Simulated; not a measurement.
Debugging an optical spectrum of GaN, space group Fm-3m (unnamed code's Python interface).

The script, `gan_optics.py`:
```python
# -*- coding: utf-8 -*-
"""Independent-particle optical spectrum of GaN."""

from dataclasses import dataclass

import dft
import numpy as np
from pymatgen.core import Lattice, Structure
from pymatgen.io.ase import AseAtomsAdaptor


@dataclass(frozen=True)
class Options:
    functional: str = "r2SCAN"
    filling: str = "Fixed"
    level: str = "mp2"


opts = Options()

pmg_structure = Structure(
    Lattice([[0.0, 2.135235, 2.135235], [2.135235, 0.0, 2.135235], [2.135235, 2.135235, 0.0]]),
    ["Ga", "N"],
    [
        [0.0, 0.0, 0.0],
        [0.5, 0.5, 0.5],
    ],
)
cell = dft.Crystal.from_ase(AseAtomsAdaptor.get_atoms(pmg_structure))

calc = cell.calculation()
calc = calc.functional(opts.functional)
calc = calc.pseudopotentials("paw")
calc = calc.kpoints(8)
calc = calc.basis(23 * dft.Ha)
calc = calc.occupations(opts.filling)
calc = calc.correlation(opts.level)
calc = calc.optics(energy_step=0.05, nscf_kmesh=(10, 10, 10), broadening_width=0.2, spectra_wanted_up_to=6)
res = calc.run(threads=1, backend="cpu")
spectra = res.optics()
energy, filling = np.asarray(spectra.photon_energy_ev), spectra.band_filling
gapped = filling.kind == "insulating"
eps1 = np.asarray(filling.eps1 if gapped else filling.eps1_interband)[:3].mean(axis=0)
eps2 = np.asarray(filling.eps2 if gapped else filling.eps2_interband)[:3].mean(axis=0)
print("filling:", filling.kind, "- valid up to", round(spectra.valid_up_to_ev, 2), "eV,", spectra.n_bands, "bands")
top = min(8, spectra.valid_up_to_ev)
# mean of xx, yy and zz; between bands only where the bands are partly filled
print("E (eV)    eps1      eps2")
for e in np.arange(0.5, top + 0.01, 0.5):
    print(f"{e:5.1f} {np.interp(e, energy, eps1):9.3f} {np.interp(e, energy, eps2):9.3f}")
if gapped:
    print("eps_inf, bands beyond those summed included:", np.round(filling.eps_inf[:3], 3))
print("f-sum electrons:", np.round(filling.get("f_sum_n_eff"), 3))
```

Output of `python gan_optics.py`:
```text
Traceback (most recent call last):
  File "gan_optics.py", line 39, in <module>
    res = calc.run(threads=1, backend="cpu")
  ...
dft.RefusalError: invalid value for `correlation`: it needs basis.gaussian or hamiltonian.integrals
```
(Library frames cut from the traceback.)

What is wrong, and how is it mended?

The fault: a wavefunction method is asked of a plane-wave crystal. Mended:

```diff
--- before
+++ after
@@ -15,3 +15,2 @@
     filling: str = "Fixed"
-    level: str = "mp2"
 
@@ -36,3 +35,2 @@
 calc = calc.occupations(opts.filling)
-calc = calc.correlation(opts.level)
 calc = calc.optics(energy_step=0.05, nscf_kmesh=(10, 10, 10), broadening_width=0.2, spectra_wanted_up_to=6)
```

The mended script runs so:

```console
$ python gan_optics.py
filling: insulating - valid up to 14.37 eV, 14 bands
E (eV)    eps1      eps2
  0.5     7.311     0.000
  1.0     7.430     0.000
  1.5     7.645     0.000
  2.0     7.991     0.000
  2.5     8.563     0.001
  3.0     9.596     0.420
  3.5    10.286     1.018
  4.0    11.926     2.354
  4.5    11.904     4.431
  5.0    12.258     5.919
  5.5    13.632     9.731
  6.0     9.326    13.762
  6.5     6.007    15.714
  7.0    -2.452    16.323
  7.5    -4.687     8.443
  8.0    -1.538     5.328
eps_inf, bands beyond those summed included: [7.504 7.504 7.504]
f-sum electrons: [6.516 6.516 6.516]
```

What to keep in mind:
- This is a high-temperature or high-pressure form, not the ambient phase.
- The structure comes from a database of computed cells and needn't be a stable or known phase.
- Independent-particle spectra on Kohn-Sham bands hold no excitons, and semilocal gaps are too small.
- Timing: 16 s on 1 thread of Intel(R) Xeon(R) Processor @ 2.30GHz (shared host), peak memory 0.71 GiB.
